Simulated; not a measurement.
## CaH2O2: pressure against volume

CaH2O2, P-3m1, a = 3.584 Å, c = 4.838 Å. The structure is a COD entry; whether it is the stable form wasn't checked. The program: r2SCAN, PAW, 500 eV, Γ-centred 9×9×6 mesh on 5 atoms, Gaussian smearing 0.02 eV; no spin polarisation. Shape and atoms are relaxed at each volume; pressure is positive in compression.

```
V (Å³/atom) P (GPa)
     10.116     2.66
     10.439     1.17
     10.762    -0.01
     11.085    -0.86
     11.408        ?
```

Q: Take V0 = 10.762 Å³/atom, count pressures from its P0 = -0.01 GPa, fit the third-order Birch–Murnaghan form to the other rows, and predict the missing pressure.

A: With the Eulerian strain f = ½[(V0/V)^(2/3) − 1] and y = (P − P0)/[3f(1 + 2f)^(5/2)], the form is the line y = B0 + 1.5 B0 (B0′ − 4) f. Rows (f, y): 0.02107, 38.1; 0.01026, 36.4; -0.00976, 30.5. Means f = 0.007190, y = 35.000; Σ(Δf)² = 0.0004894, ΣΔfΔy = 0.1236; the slope is their ratio. y = 33.18 + 252.6 f GPa, so B0 = 33.2 GPa and B0′ = 4 + 2 × (252.6)/(3 × 33.18) = 9.08. At V = 11.408, f = -0.01906, y = 28.37 and P = -1.48 GPa. The run gave -1.46 GPa, so the fit is 0.02 GPa too low, within the rms miss on the fitted rows (0.02 GPa). The form still works here, 33 % of the fitted range beyond its end. A B0′ outside 2 to 8 is unusual except in layered or molecular crystals, and here it hangs on few rows.

Cost: 5 runs of about 3.2 core-minutes in all, on AMD EPYC 7R43 (Zen 3) (shared hosts).